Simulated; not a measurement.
# Molecular dynamics of LiAlSi$_{2}$O$_{6}$

input.yaml

```yaml
crystal:
  lattice:
    - [2.67673, 4.601205, 5.596051]
    - [2.67673, -4.601205, 5.596051]
    - [10.70692, 0.0, 0.0]
  atoms:
    - { symbol: Li, position: [0.25, 0.25, 0.875] }
    - { symbol: Al, position: [0.25, 0.25, 0.125] }
    - { symbol: Si, position: [0.833675, 0.333675, 0.0831625] }
    - { symbol: Si, position: [0.666325, 0.166325, 0.9168375] }
    - { symbol: O, position: [0.2727805, 0.7272195, 0.25] }
    - { symbol: O, position: [0.4367425, 0.2285395, 0.9739322] }
    - { symbol: O, position: [0.2714605, 0.0632575, 0.2760678] }
    - { symbol: O, position: [0.7272195, 0.2727805, 0.25] }
    - { symbol: O, position: [0.2285395, 0.4367425, 0.1934267] }
    - { symbol: O, position: [0.0632575, 0.2714605, 0.0565732] }
    - { symbol: Li, position: [0.25, 0.25, 0.375] }
    - { symbol: Al, position: [0.25, 0.25, 0.625] }
    - { symbol: Si, position: [0.833675, 0.333675, 0.5831625] }
    - { symbol: Si, position: [0.666325, 0.166325, 0.4168375] }
    - { symbol: O, position: [0.2727805, 0.7272195, 0.75] }
    - { symbol: O, position: [0.4367425, 0.2285395, 0.4739322] }
    - { symbol: O, position: [0.2714605, 0.0632575, 0.7760677] }
    - { symbol: O, position: [0.7272195, 0.2727805, 0.75] }
    - { symbol: O, position: [0.2285395, 0.4367425, 0.6934267] }
    - { symbol: O, position: [0.0632575, 0.2714605, 0.5565732] }
    - { symbol: Li, position: [0.75, 0.75, 0.125] }
    - { symbol: Al, position: [0.75, 0.75, 0.375] }
    - { symbol: Si, position: [0.333675, 0.833675, 0.3331625] }
    - { symbol: Si, position: [0.166325, 0.666325, 0.1668375] }
    - { symbol: O, position: [0.7727805, 0.2272195, 0.5] }
    - { symbol: O, position: [0.9367425, 0.7285395, 0.2239322] }
    - { symbol: O, position: [0.7714605, 0.5632575, 0.5260677] }
    - { symbol: O, position: [0.2272195, 0.7727805, 0.5] }
    - { symbol: O, position: [0.7285395, 0.9367425, 0.4434267] }
    - { symbol: O, position: [0.5632575, 0.7714605, 0.3065732] }
    - { symbol: Li, position: [0.75, 0.75, 0.625] }
    - { symbol: Al, position: [0.75, 0.75, 0.875] }
    - { symbol: Si, position: [0.333675, 0.833675, 0.8331625] }
    - { symbol: Si, position: [0.166325, 0.666325, 0.6668375] }
    - { symbol: O, position: [0.7727805, 0.2272195, 0.0] }
    - { symbol: O, position: [0.9367425, 0.7285395, 0.7239323] }
    - { symbol: O, position: [0.7714605, 0.5632575, 0.0260678] }
    - { symbol: O, position: [0.2272195, 0.7727805, 0.0] }
    - { symbol: O, position: [0.7285395, 0.9367425, 0.9434268] }
    - { symbol: O, position: [0.5632575, 0.7714605, 0.8065732] }
basis:
  ecutwfc: 420.0
kpoints:
  mp_grid: { grid: [1, 1, 1] }
hamiltonian:
  xc: pbe
scf:
  occupations: { method: fermi_dirac, width: 0.05 }
  lower_state_search: "off"
md:
  timestep: 1.5
  n_steps: 70
  ensemble: npt_langevin
  temperature: 1500.0
  initial_velocities: maxwell_boltzmann
  seed: 207644
  friction: 0.02
  pressure: 0.0
  fix_cell: []
```

Run as:

```bash
$ dft run input.yaml --threads 1 --pin off --max-ram 3072MiB --backend cpu --events-out ev --progress --plain --runs-dir out
```

It starts from an unrelaxed structure (largest force component 0.29 eV/Å).

Output, in part (step lines):

```
md step     0: t =     0.00 fs  T =  1462.5 K  F+E_penalty+E_count = -21725.61125165 eV  E_kin = 7.561710 eV  conserved = -21718.86548471 eV  P_inst = -3.1233 GPa  V = 551.3759 Å³  selection 1  (8 SCF iters)
md step     1: t =     1.50 fs  T =  1405.5 K  F+E_penalty+E_count = -21725.36326777 eV  E_kin = 7.267117 eV  conserved = -21718.85895026 eV  P_inst = -3.2644 GPa  V = 551.2916 Å³  selection 1  (8 SCF iters)
md step     2: t =     3.00 fs  T =  1460.9 K  F+E_penalty+E_count = -21724.71642722 eV  E_kin = 7.553389 eV  conserved = -21718.85743926 eV  P_inst = -2.9897 GPa  V = 551.1623 Å³  selection 1  (9 SCF iters)
md step     3: t =     4.50 fs  T =  1379.4 K  F+E_penalty+E_count = -21723.73449887 eV  E_kin = 7.131966 eV  conserved = -21718.85100557 eV  P_inst = -2.6518 GPa  V = 551.1068 Å³  selection 1  (9 SCF iters)
md step     4: t =     6.00 fs  T =  1238.6 K  F+E_penalty+E_count = -21722.61359641 eV  E_kin = 6.404079 eV  conserved = -21718.83324788 eV  P_inst = -2.3522 GPa  V = 551.1853 Å³  selection 1  (9 SCF iters)
md step     5: t =     7.50 fs  T =  1052.5 K  F+E_penalty+E_count = -21721.69249834 eV  E_kin = 5.442039 eV  conserved = -21718.82241104 eV  P_inst = -2.3181 GPa  V = 551.3652 Å³  selection 1  (7 SCF iters)
md step     6: t =     9.00 fs  T =   945.3 K  F+E_penalty+E_count = -21721.16737888 eV  E_kin = 4.887780 eV  conserved = -21718.82454058 eV  P_inst = -2.5381 GPa  V = 551.5690 Å³  selection 1  (7 SCF iters)
md step     7: t =    10.50 fs  T =   944.6 K  F+E_penalty+E_count = -21720.93462997 eV  E_kin = 4.883828 eV  conserved = -21718.83085822 eV  P_inst = -2.8923 GPa  V = 551.7792 Å³  selection 1  (7 SCF iters)
[... lines left out ...]
```

The steps, from the saved trajectory:

```csv
time (fs),T (K),potential energy less start (eV),conserved less start (meV/atom),P (GPa),volume (Å³)
0.0,1462,0.000,0.00,-3.1,551.4
3.0,1461,0.895,0.20,-3.0,551.2
6.0,1239,2.998,0.81,-2.4,551.2
9.0,945,4.444,1.02,-2.5,551.6
12.0,924,4.781,0.69,-3.3,552.0
15.0,964,4.984,0.23,-4.1,552.7
18.0,851,5.629,0.64,-4.4,552.8
21.0,812,6.244,0.80,-4.3,552.5
24.0,821,6.335,0.70,-4.3,552.5
27.0,781,6.111,0.62,-4.4,552.3
30.0,1003,6.007,0.52,-3.7,551.5
33.0,1182,5.982,0.42,-2.8,550.6
36.0,1240,5.909,0.42,-1.8,549.4
39.0,1144,5.871,0.49,-1.0,548.5
42.0,1091,5.900,0.56,-0.3,548.1
45.0,1168,5.859,0.64,0.3,547.6
48.0,1132,5.592,0.61,0.5,546.4
51.0,1249,5.152,0.52,0.7,545.0
54.0,1325,4.956,0.46,0.9,543.6
57.0,1341,4.925,0.48,1.1,542.2
60.0,1304,5.070,0.44,1.3,541.0
63.0,1248,5.455,0.68,1.5,539.7
66.0,1219,5.767,0.56,1.6,537.8
69.0,1331,6.131,0.35,2.0,535.7
72.0,1097,6.529,0.51,2.1,533.7
75.0,968,7.071,0.77,2.6,531.4
78.0,1102,7.151,0.62,3.0,529.4
81.0,1290,6.774,0.30,3.3,527.5
84.0,1260,6.427,0.40,3.1,526.0
87.0,1176,6.246,0.53,3.0,524.9
90.0,1361,6.149,0.22,3.2,524.1
93.0,1476,6.480,0.19,3.6,523.2
96.0,1423,7.249,0.42,4.0,522.5
99.0,1229,7.600,0.64,4.0,521.8
102.0,1287,7.187,0.36,3.8,521.4
105.0,1416,6.428,0.08,3.4,521.3
```

All steps were run. The conserved energy stayed within 1.1 meV per atom of its start (net change 0.076 meV per atom), so the integration is sound. The mean temperature of the second half is 16 % below the set value. A run of 0.1 ps of so small a system gives no equilibrium averages. Limits of this set-up: coarse k mesh. The cell's volume went from 551 to 521 Å³.

Mean squared displacements from the first frame to the last, about the centre of mass, the cell's change included: Li 0.22 Å², Al 0.04 Å², Si 0.07 Å², O 0.09 Å².

Last frame:

```xyz
40
Lattice="2.6789 4.4979 5.5883 2.6813 -4.3898 5.4983 10.6074 -0.0028 0.0540" Properties=species:S:1:pos:R:3
Li 10.367 0.184 2.305
Al 2.638 -0.237 2.732
Si 3.909 2.163 6.457
Si 11.899 2.146 4.698
O 5.287 -1.487 5.687
O 12.081 0.769 3.760
O 3.583 0.884 1.861
O 5.192 1.759 5.612
O 3.806 -0.869 3.752
O 1.518 -1.042 1.754
Li 5.000 0.238 2.858
Al 7.907 -0.032 2.702
Si 9.391 1.972 6.298
Si 6.514 2.030 4.678
O 10.489 -1.782 5.594
O 6.478 0.680 3.724
O 8.911 0.955 1.765
O 10.407 1.605 5.073
O 8.928 -1.058 3.637
O 6.782 -1.091 1.726
Li 5.485 0.241 8.609
Al 8.080 0.177 8.561
Si 6.500 -2.052 6.627
Si 4.086 -2.086 4.699
O 7.912 2.153 5.634
O 6.884 1.132 9.295
O 9.288 0.760 7.398
O 7.982 -2.371 5.695
O 9.108 -0.975 9.478
O 6.969 -0.936 7.574
Li 10.507 -0.075 8.839
Al 13.317 -0.018 8.409
Si 11.877 -1.982 6.465
Si 9.273 -2.321 4.671
O 2.465 2.443 5.828
O 12.118 0.872 9.307
O 4.018 0.738 7.536
O 2.532 -2.546 5.500
O 14.462 -1.027 9.299
O 12.226 -0.791 7.415
```

Run time: 7.8 min on 1 thread of Arm Neoverse V1 (shared host), peak memory 0.63 GiB.
